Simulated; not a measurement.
# BN (hexagonal boron nitride): relaxing cell and atoms and phonons

Aim: for BN (hexagonal boron nitride), 3 runs in a chain (relaxing cell and atoms and phonons).

Program: an electronic-structure code. Level of theory: DFT PBE+D3(BJ), scalar-relativistic, plane waves, PAW. These are calculated values, not measurements.

**The experiment to reproduce.**

Q: Is the gap direct or indirect, and at what energy does it appear?

A: In bulk crystals it is indirect. Photoluminescence at 8 K from crystals grown at high pressure and temperature shows phonon-assisted lines at 5.76, 5.79, 5.86 and 5.89 eV, which the authors take as proof of an indirect gap [3]. Reflectance of a bulk crystal at 10 K has a maximum at 6.1 eV, assigned to direct excitons [6]. A film laid down on sapphire by pulsed laser deposition absorbs most strongly near 214 nm at room temperature, and a Tauc plot was read as a direct gap of about 5.95 eV [8]. That reading is doubtful as a band gap, since the Tauc construction assumes band-to-band absorption without excitonic effects and the edge here is strongly excitonic. An exciton lies below the quasiparticle gap of its own kind, direct or indirect, by its binding energy, some tenths of an eV, and the phonon-assisted lines lie lower still by the energy of the emitted phonon.

Q: How wide are the valence bands?

A: Angle-resolved photoemission at 25 K, on a bulk-like flake exfoliated onto Nb-doped TiO₂, gives 6.8 eV for the π band and 19.4 eV for the π and σ bands together [5].

Q: What are the zone-centre phonon frequencies?

A: The high-frequency in-plane E₂g Raman mode lies at 1366.6 ± 0.2 cm⁻¹ as a mean over six bulk crystals [1], and at 1365.46 ± 0.04 cm⁻¹ in a floating-zone crystal of natural isotopic composition at 295 K [2]. The difference of 1.1 cm⁻¹ exceeds both stated errors and may come from spectrometer calibration. The interlayer shear mode of the same floating-zone crystal is at 51.78 ± 0.09 cm⁻¹ [2]. The infrared-active in-plane E₁u TO mode, fitted to room-temperature reflectance of three epitaxial films on sapphire between 8 and 60 nm thick, falls between 1367.15 and 1368.66 cm⁻¹ [7]; strain may contribute to this spread.

Q: How strongly do the layers bind?

A: Force microscopy on small mesas in ambient air at room temperature gives a cohesion energy of 0.326 ± 0.026 J/m² when the layers are pulled apart and 0.372 ± 0.015 J/m² when they are sheared [4]. The authors suggest that a little friction raises the shear result [4]. The first value is therefore the better one to set beside a calculated interlayer binding energy.

Q: What does pressure do?

A: Earlier work quoted in [3] found that the absorption edge moves down by 36 ± 1 meV/GPa up to 2.3 GPa. Other earlier measurements, also quoted there, show the high- and low-frequency E₂g modes rising by about 4 and 5 cm⁻¹/GPa between 0 and 11 GPa, and place the change to wurtzite BN near 13 GPa [3]. That pressure probably marks a kinetic onset on compression, so it is not a test of the enthalpy crossing between the two phases.

Sources

[1] "Raman Signature and Phonon Dispersion of Atomically Thin Boron Nitride" (2020, arXiv:2008.01656)
[2] "Growth of hexagonal BN crystals by traveling-solvent floating zone" (2024, arXiv:2412.17195)
[3] "Spontaneous emission of color centers at 4eV in hexagonal boron nitride under hydrostatic pressure" (2019, arXiv:1905.07985)
[4] "Direct measurements of interfacial adhesion in 2D materials and van der Waals heterostructures in ambient air" (2020, doi:10.1038/s41467-020-19411-7)
[5] "Electronic Structure of Exfoliated and Epitaxial Hexagonal Boron Nitride" (2018, arXiv:1807.11252)
[6] "Direct band-gap crossover in epitaxial monolayer boron nitride" (2019, doi:10.1038/s41467-019-10610-5)
[7] "Temperature induced giant shift of phonon energy in epitaxial boron nitride layers" (2022, arXiv:2204.12905)
[8] "Unidirectional domain growth of hexagonal boron nitride thin films" (2022, arXiv:2208.09469)

Compared below:

From a printed reference work, textbook, for a bulk crystal of BN: lattice constant a 2.504 Å; lattice constant c 6.6612 Å.

How close the calculation comes is told below.

### Step 1. The structure to begin with

Symmetry: P6_3/mmc, No. 194, hexagonal system. The conventional cell has a = 2.504 Å, b = 2.504 Å, c = 6.661 Å, α = 90.00°, β = 90.00°, γ = 120.00°. B (site symmetry -6m2) is surrounded by 3 N at 1.45 Å. Around N (site symmetry -6m2) lie 3 B at 1.45 Å.

As a file:

```cif
data_structure
_symmetry_space_group_name_H-M 'P 1'
_symmetry_Int_Tables_number 1
_cell_length_a 2.5040
_cell_length_b 2.5040
_cell_length_c 6.6610
_cell_angle_alpha 90.000
_cell_angle_beta 90.000
_cell_angle_gamma 120.000
_cell_volume 36.17
loop_
_atom_site_label
_atom_site_type_symbol
_atom_site_fract_x
_atom_site_fract_y
_atom_site_fract_z
_atom_site_occupancy
B1 B 0.33333 0.66667 0.25000 1
N1 N 0.66667 0.33333 0.25000 1
N2 N 0.33333 0.66667 0.75000 1
B2 B 0.66667 0.33333 0.75000 1
```

### Step 2. Relaxing cell and atoms: BN (hexagonal boron nitride), no spin

The input, input.yaml:

```yaml
crystal:
  lattice:
    - [2.504, 0.0, 0.0]
    - [-1.252, 2.1685276111, 0.0]
    - [0.0, 0.0, 6.661]
  atoms:
    - { symbol: B, position: [0.3333333333, 0.6666666667, 0.25] }
    - { symbol: "N", position: [0.6666666667, 0.3333333333, 0.25] }
    - { symbol: "N", position: [0.3333333333, 0.6666666667, 0.75] }
    - { symbol: B, position: [0.6666666667, 0.3333333333, 0.75] }
scf:
  occupations: { method: fixed }
output:
  forces: true
  stress: true
  eigenvalues: true
  write_density: true
  write_potential: true
  elf: true
  volumetric_format: npy
hamiltonian:
  xc: pbe
  dispersion: d3bj
kpoints:
  mp_grid: { grid: [12, 12, 4] }
basis:
  ecutwfc: 560
relax:
  f_tol: 0.002
  max_steps: 60
  cell: { stress_tol: 0.005 }
```

Launch:

```
dft run input.yaml --threads 4 --pin off --max-ram 8192MiB --backend cpu --events-out ev --progress --plain --runs-dir out
```

The program printed:

```text
Warning: RAYON_NUM_THREADS=4 ignored (pool sized by the plan → 4); use --threads N
Engine: dft, aarch64-unknown-linux-gnu
Pseudopotentials: kind: paw
Pseudopotential: B, paw, valence charge 3, recommended cutoff 420 eV (normal), B.paw
Pseudopotential: N, paw, valence charge 5, recommended cutoff 420 eV (normal), N.paw
Functional definition: PBE
  parameter kappa = 0.804
  parameter beta = 0.06672455060314922
  exchange = pbe_x(kappa = kappa, mu = beta*pi^2/3)
  correlation = pbe_c(beta = beta)
Crystal: 4 atoms, lattice volume = 36.169 Å³
Basis set: ecut = 560 eV, 1069 PW (Γ), exchange–correlation on 40×40×108 points (8 copies of the dense FFT grid, shifted against one another)
Bands: 12, of which v1, the nominal top of the filled ones, is band 8 counted from 1 (7 counted from 0)
Symmetry: 24 space group operations
Space group: P63/mmc (ITA 194), of the structure as read, at distance tolerance 3.3e-5 Å
k-points: 57 of 576
Non-local potential: B, projectors of the file, l = 0: 2, l = 1: 2, l = 2: 1
Non-local potential: N, projectors of the file, l = 0: 2, l = 1: 2, l = 2: 1
PAW form: soft (Blöchl's): semilocal exchange-correlation on the pseudo side does not see the compensation charge
PAW one-centre angular grid: B, 110 points (default); XC on 64 Gauss nodes
PAW one-centre angular grid: N, 110 points (default); XC on 64 Gauss nodes
Initial density: superposition of atomic densities (neutral atoms: chi_scale 0, normalization atom), corrected by the library's trained network
Initial wavefunctions: pseudopotential atomic-orbital guess
Functional: x = pbe(κ = 0.804, μ = 0.2195149727645171), c = pbe(β = 0.06672455060314922)
SCF iter   1: F=—  HF=-1085.382547 eV  |F-HF|=—  |Δ(HF+E_count)|=         —  Δρ=1.66e-3  dr2=2.13e-4  ethr=1.77e-3  ⟨swp⟩=5.1  Hψ=3629  notcnv=0  defer=104
preconditioner: auto → none  [insulator: Δε(μ)=4.282 eV  Ē_g=15.830 eV  n_scr=4 (ndim 8)  ℏωp=24.7 eV  f_vac=0.025  ε∞_Penn≈3.4]
SCF iter   2: F=—  HF=-1085.383411 eV  |F-HF|=—  |Δ(HF+E_count)|=   8.64e-4  Δρ=8.37e-4  dr2=4.35e-5  ethr=1.33e-6  ⟨swp⟩=2.5  Hψ=1667  notcnv=0  defer=114
SCF iter   3: F=—  HF=-1085.383686 eV  |F-HF|=—  |Δ(HF+E_count)|=   2.75e-4  Δρ=3.41e-4  dr2=1.13e-5  ethr=2.72e-7  ⟨swp⟩=2.0  Hψ=1253  notcnv=0  defer=114
iter 4 did not close the SCF: its close was put off for the readings that it lacked (scf_convergence_deferred on its scf_iter line)
SCF iter   4: F=-1085.383732 eV  HF=-1085.383732 eV  |F-HF|=2.72e-7  |Δ(HF+E_count)|=   4.63e-5  Δρ=2.65e-5  dr2=8.73e-8  ethr=7.07e-8  ⟨swp⟩=2.0  Hψ=1157  notcnv=0  defer=114
iter 5 did not close the SCF: its close was put off for the readings that it lacked (scf_convergence_deferred on its scf_iter line)
SCF iter   5: F=-1085.383732 eV  HF=-1085.383733 eV  |F-HF|=1.04e-9  |Δ(HF+E_count)|=   3.13e-7  Δρ=5.78e-6  dr2=9.68e-9  ethr=5.46e-10  ⟨swp⟩=2.0  Hψ=1140  notcnv=0  defer=114
SCF iter   6: F=-1085.383733 eV  HF=-1085.383733 eV  |F-HF|=2.04e-10  |Δ(HF+E_count)|=   3.50e-9  Δρ=6.96e-7  dr2=1.05e-10  ethr=6.05e-11  ⟨swp⟩=8.3  Hψ=4980  notcnv=0
SCF 1 converged in 6 iterations: F = -1085.383733 eV  dr2 = 1.05e-10
relax step   1: F+E_penalty+E_count = -1085.38373250 eV  Δ(F+E_penalty+E_count) = +0.000e0 eV  max|allowed force component| = 2.995e-16 eV/Å  Δτ_max = 0.0000 Å  P = +0.667 GPa  Ω = 36.169 Å³  (6 SCF iters, dr2 threshold 1.00e-7 eV, accepted)
Crystal: 4 atoms, lattice volume = 36.075 Å³
Initial density: handed on by an earlier stage of this run
Initial wavefunctions: those handed on with the density
iter 1 solved again at ethr=2.18e-7 eV; its pass at ethr=3.10e-3 eV (dr2=3.49e-5 eV) is discarded
SCF iter   1: F=—  HF=-1085.384049 eV  |F-HF|=—  |Δ(HF+E_count)|=         —  Δρ=3.71e-4  dr2=2.65e-5  ethr=2.18e-7  ⟨swp⟩=2.4  Hψ=4256  notcnv=0  defer=111
preconditioner: auto → none  [insulator: Δε(μ)=4.279 eV  Ē_g=15.824 eV  n_scr=4 (ndim 8)  ℏωp=24.7 eV  f_vac=0.018  ε∞_Penn≈3.4]
SCF iter   2: F=—  HF=-1085.384064 eV  |F-HF|=—  |Δ(HF+E_count)|=   1.51e-5  Δρ=1.96e-4  dr2=6.78e-6  ethr=1.66e-7  ⟨swp⟩=1.6  Hψ=793  notcnv=0  defer=111
SCF iter   3: F=—  HF=-1085.384070 eV  |F-HF|=—  |Δ(HF+E_count)|=   6.00e-6  Δρ=7.48e-5  dr2=1.65e-6  ethr=4.24e-8  ⟨swp⟩=2.1  Hψ=1056  notcnv=0  defer=113
SCF iter   4: F=-1085.384070 eV  HF=-1085.384070 eV  |F-HF|=2.40e-10  |Δ(HF+E_count)|=   4.78e-7  Δρ=1.12e-5  dr2=1.98e-8  ethr=2.50e-9  ⟨swp⟩=9.2  Hψ=6080  notcnv=0
SCF 2 converged in 4 iterations: F = -1085.384070 eV  dr2 = 1.98e-8
relax step   2: F+E_penalty+E_count = -1085.38406996 eV  Δ(F+E_penalty+E_count) = -3.375e-4 eV  max|allowed force component| = 5.944e-16 eV/Å  Δτ_max = 0.0000 Å  P = +0.238 GPa  Ω = 36.075 Å³  energy of the carried Pulay correction = +5.260e-6 eV  (4 SCF iters, dr2 threshold 4.00e-7 eV, accepted)
Crystal: 4 atoms, lattice volume = 36.007 Å³
iter 1 solved again at ethr=1.29e-7 eV; its pass at ethr=3.10e-3 eV (dr2=2.06e-5 eV) is discarded
SCF iter   1: F=—  HF=-1085.384117 eV  |F-HF|=—  |Δ(HF+E_count)|=         —  Δρ=2.42e-4  dr2=1.43e-5  ethr=1.29e-7  ⟨swp⟩=2.2  Hψ=4232  notcnv=0  defer=100
preconditioner: auto → none  [insulator: Δε(μ)=4.274 eV  Ē_g=15.821 eV  n_scr=4 (ndim 8)  ℏωp=24.8 eV  f_vac=0.018  ε∞_Penn≈3.4]
SCF iter   2: F=—  HF=-1085.384127 eV  |F-HF|=—  |Δ(HF+E_count)|=   1.04e-5  Δρ=1.35e-4  dr2=3.37e-6  ethr=8.93e-8  ⟨swp⟩=2.5  Hψ=1056  notcnv=0  defer=103
SCF iter   3: F=—  HF=-1085.384130 eV  |F-HF|=—  |Δ(HF+E_count)|=   2.94e-6  Δρ=6.72e-5  dr2=1.41e-6  ethr=2.10e-8  ⟨swp⟩=2.0  Hψ=1083  notcnv=0  defer=108
SCF iter   4: F=-1085.384130 eV  HF=-1085.384130 eV  |F-HF|=3.26e-9  |Δ(HF+E_count)|=   2.94e-7  Δρ=7.38e-6  dr2=9.36e-9  ethr=2.45e-9  ⟨swp⟩=9.1  Hψ=6039  notcnv=0
SCF 3 converged in 4 iterations: F = -1085.384130 eV  dr2 = 9.36e-9
relax step   3: F+E_penalty+E_count = -1085.38412974 eV  Δ(F+E_penalty+E_count) = -5.978e-5 eV  max|allowed force component| = 7.922e-16 eV/Å  Δτ_max = 0.0000 Å  P = -0.002 GPa  Ω = 36.007 Å³  energy of the carried Pulay correction = +9.618e-6 eV  (4 SCF iters, dr2 threshold 3.92e-7 eV, accepted)
Initial wavefunctions: pseudopotential atomic-orbital guess (no wavefunctions were taken with the density)
iter 1 solved again at ethr=1.22e-7 eV; its pass at ethr=3.10e-3 eV (dr2=1.95e-5 eV) is discarded
SCF iter   1: F=—  HF=-1085.384113 eV  |F-HF|=—  |Δ(HF+E_count)|=         —  Δρ=1.05e-5  dr2=1.12e-8  ethr=1.22e-7  ⟨swp⟩=3.1  Hψ=5279  notcnv=0  defer=113
SCF iter   2: F=—  HF=-1085.384117 eV  |F-HF|=—  |Δ(HF+E_count)|=   4.25e-6  Δρ=4.88e-6  dr2=1.85e-9  ethr=7.03e-11  ⟨swp⟩=2.0  Hψ=1149  notcnv=0  defer=47
SCF iter   3: F=—  HF=-1085.384117 eV  |F-HF|=—  |Δ(HF+E_count)|=   4.78e-9  Δρ=1.59e-6  dr2=3.31e-10  ethr=1.16e-11  ⟨swp⟩=2.3  Hψ=1067  notcnv=0  defer=47
SCF iter   4: F=—  HF=-1085.384117 eV  |F-HF|=—  |Δ(HF+E_count)|=  5.58e-10  Δρ=3.07e-7  dr2=1.59e-11  ethr=2.07e-12  ⟨swp⟩=2.0  Hψ=1140  notcnv=0  defer=47
SCF iter   5: F=—  HF=-1085.384117 eV  |F-HF|=—  |Δ(HF+E_count)|=  3.34e-11  Δρ=3.94e-8  dr2=5.09e-13  ethr=9.95e-14 (applied; sched 1.00e-12)  ⟨swp⟩=2.0  Hψ=1104  notcnv=0  defer=47
SCF iter   6: F=-1085.384117 eV  HF=-1085.384117 eV  |F-HF|=2.27e-13  |Δ(HF+E_count)|=  2.27e-13  Δρ=5.69e-9  dr2=4.10e-15  ethr=1.00e-12  ⟨swp⟩=6.7  Hψ=3438  notcnv=0
SCF 4 converged in 6 iterations: F = -1085.384117 eV  dr2 = 4.10e-15
relax step   4: F+E_penalty+E_count = -1085.38411723 eV  Δ(F+E_penalty+E_count) = +1.251e-5 eV  max|allowed force component| = 8.142e-16 eV/Å  Δτ_max = 0.0000 Å  P = -0.002 GPa  Ω = 36.007 Å³  stress off target by 3.03e-3 GPa  SCF on the basis re-selected at this cell (its energy is not comparable with the rows above)  (6 SCF iters)
basis re-selected at this cell: Δ(F+E_penalty+E_count) = +1.251e-5 eV, ΔP = -0.000 GPa vs the last step (what re-selecting the basis moved, of the pressure what is left beyond the Pulay correction that the steps carried, after the strain that the cell walked since its last selection, with what the two solves' SCF thresholds leave and, on support functions, any second-order correction that the steps lacked; it is no measure of the basis error at this ecutwfc). This SCF's stress stands 3.03e-3 GPa from its target on what of the cell is left free (relax.cell.stress_tol is 5.00e-3 GPa) and its largest allowed force component is 8.14e-16 eV/Å (relax.f_tol is 2.00e-3 eV/Å): within both
SCF converged after 6 iterations
Free energy (F): -1085.384117 eV
Harris-Foulkes:  -1085.384117 eV  (|F-HF|=2.27e-13)
Internal energy: -1085.384117 eV  (E = F + TS)
E sigma→0 (E₀):  -1085.384117 eV
Fermi energy:    4.762565 eV
--- Per-component energies (eV) ---
  E_band       = -37.538829
  E_kinetic    = 366.451806
  E_local      = -689.124274  (includes V_loc(G=0)·N_el)
  E_nonlocal   = 115.796948
  E_hartree    = 221.879218
  E_xc         = -184.339474
  E_vxc        = -228.702014  (∫ρ·V_xc dr)
  E_paw        = -413.671122  (= ΣΔE_a)
  E_vpaw       = -45.719754  (= ΣTr[D̂ρ^β])
  E_aug_tail   = 0.000023  (compensation charges beyond the density's cutoff)
  E_ewald      = -501.811369
  E_disp       = -0.565874  (pairwise vdW)
  E_smearing   = -0.000000  (= −TS)
  E_closure    = -0.000000  (closes the sum)
  Σ components = -1085.384117   (vs F -1085.384117, Δ=0.00e0)
--- Forces (eV/Å), atoms counted from 1 ---
  atom   1  B      0.00000000     0.00000000     0.00000000
  atom   2  N     -0.00000000    -0.00000000     0.00000000
  atom   3  N      0.00000000     0.00000000     0.00000000
  atom   4  B      0.00000000    -0.00000000     0.00000000
  max |Σ_I F_I| component: 1.48e-16 eV/Å
--- Stress (GPa, compression-positive) ---
       -0.003034      -0.000000       0.000000
       -0.000000      -0.003034       0.000000
        0.000000       0.000000      -0.000678
  P = ⅓ Tr σ = -0.0022 GPa (-0.022 kbar)
--- Band table (eV; the first three rows and the last of 57) ---
  k-point 0: bands = ["-13.0178", "-12.7154", "-1.4497", "0.7111", "3.4299", "3.4299", "3.4684", "3.4684", "10.0478", "15.1080", "16.3116", "16.3116"]
  k-point 1: bands = ["-12.9759", "-12.7622", "-1.1867", "0.3192", "3.4355", "3.4355", "3.4628", "3.4628", "10.7529", "14.2182", "16.3298", "16.3298"]
  k-point 2: bands = ["-12.8715", "-12.8715", "-0.4939", "-0.4939", "3.4491", "3.4491", "3.4491", "3.4491", "12.4255", "12.4255", "16.3744", "16.3744"]
  k-point 56: bands = ["-9.2102", "-9.2102", "-3.1118", "-3.1118", "-2.3824", "-2.3824", "4.7626", "4.7626", "9.4000", "9.4000", "16.7732", "16.7732"]
--- Relaxed structure (3 steps of the walk, 3 accepted, 1 SCFs on fresh bases) ---
  F+E_penalty+E_count = -1085.38411723 eV   max|allowed force component| = 8.142e-16 eV/Å   (the final SCF, on the basis selected at the relaxed cell)
  cell:  # Å, volume = 36.0073 Å³
    - [2.5065242294112933, 0.0, 0.0]
    - [-1.2532621147056466, 2.1707136578713944, 0.0]
    - [0.0, 0.0, 6.617833665052597]
  atoms:
    - { symbol: B, position: [0.33333333333333326, 0.6666666666666665, 0.24999999999999997] }
    - { symbol: N, position: [0.6666666666666665, 0.33333333333333326, 0.24999999999999997] }
    - { symbol: N, position: [0.33333333333333326, 0.6666666666666665, 0.7499999999999998] }
    - { symbol: B, position: [0.6666666666666665, 0.33333333333333326, 0.7499999999999998] }
```

Wall time 5.3 s (4 threads of Arm Neoverse N1, shared host); peak memory 0.35 GiB.

The steps of the relaxation:

| step | E - E(step 1) (eV/cell) | largest force component (eV/Å) | pressure (GPa) | volume (Å³) |
| --- | --- | --- | --- | --- |
| 1 | 0.0000 | 0.0000 | 0.67 | 36.17 |
| 2 | -0.0003 | 0.0000 | 0.24 | 36.08 |
| 3 | -0.0004 | 0.0000 | 0.00 | 36.01 |
| 4 | -0.0004 | 0.0000 | 0.00 | 36.01 |

Step 1 is the start. Step 4 repeats the geometry before it on a plane-wave basis chosen anew for that cell, so its energy need not be comparable with the rows above.

|  | before | after | change |
| --- | --- | --- | --- |
| a (Å) | 2.504 | 2.507 | +0.1 % |
| b (Å) | 2.504 | 2.507 | +0.1 % |
| c (Å) | 6.661 | 6.618 | -0.6 % |
| volume (Å³/atom) | 9.04 | 9.00 | -0.4 % |
| shortest distance (Å) | 1.446 | 1.447 | +0.1 % |
| space group (0.01 Å) | P6_3/mmc | P6_3/mmc | same |

Forces and stress were held to the start's 24 operations: a distortion of lower symmetry was not tested.

Density in a lattice plane of the grid's cell (edges 2.51 and 6.62 Å, at 0.333 of the third edge), which holds N and B.

Values in e/Å³, 12 rows by 6 columns:
```
0.10 0.10 0.10 0.10 0.10 0.10
0.49 0.50 0.50 0.48 0.41 0.47
0.99 1.04 1.02 0.87 0.37 0.86
0.49 0.50 0.50 0.48 0.41 0.47
0.10 0.10 0.10 0.10 0.10 0.10
0.03 0.03 0.03 0.04 0.04 0.04
0.10 0.07 0.10 0.16 0.20 0.16
0.49 0.30 0.50 1.19 1.80 1.17
0.99 0.54 1.03 2.88 3.66 2.87
0.49 0.30 0.50 1.19 1.80 1.17
0.10 0.07 0.10 0.16 0.20 0.16
0.03 0.03 0.03 0.04 0.04 0.04
```
Columns run along the first of these edges and rows up along the second, over one cell in 6 and 12 even steps from the bottom left corner. Atoms in the plane (fractional): N at (0.67, 0.25), B at (0.67, 0.75).

ELF in the same plane.

Ten even steps from '0' (0.01) to '9' (0.82):
```
1111000000
4444332233
7667653246
8888851037
9889850028
8888851037
7667653246
4444332233
1111000000
0000000000
1000123321
4213578876
7436899999
8547996589
9548972169
8547996589
7436899999
4213578876
1000123321
0000000000
```
Columns run along the first of these edges and rows up along the second, over one cell in 10 and 20 even steps from the bottom left corner. Atoms in the plane (fractional): N at (0.67, 0.25), B at (0.67, 0.75).

Both are smooth fields of the valence electrons: close to the nuclei they are not physical.

Maxima of ELF outside the ion cores: 0.92 on the N–B line, 0.7 Å from N.

[end of part 1 of 2]
